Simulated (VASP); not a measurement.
The system is AlRh.

```
CELL_PARAMETERS angstrom
2.97732 0.00000 0.00000
0.00000 2.97732 0.00000
0.00000 0.00000 2.97732
ATOMIC_POSITIONS crystal
Rh 0.50000 0.50000 0.50000
Al 0.00000 0.00000 0.00000
```

The cell comes from a database or a generator and needn't be the stable form of this composition.

Base run:

```yaml
Program: VASP 6.6.1
Functional: r2SCAN
Potentials_or_basis: VASP PAW PBE potentials, release 64 (Rh_pv, Al)
Cutoff: 520 eV
k_mesh: 9 × 9 × 9
Occupations: fermi-dirac, width 0.05 eV
Spin: no spin polarisation
```

Its results: pressure 0.1 GPa.

Q: The run is repeated on the same cell with these changes: functional from r2SCAN to TPSS. What comes out?

A: Pressure 2.1 GPa.

Caveats: the PAW data sets were made with another functional, which shifts forces and pressure a little.

Wall-clock times with 2 atoms in the input: TPSS band structure, 66 s; r2SCAN band structure, 67 s. They ran on one MPI rank of AMD EPYC 9R45 (Zen 5). The times give a sense of scale, and aren't a controlled comparison. The hosts were shared, so the times are rough.
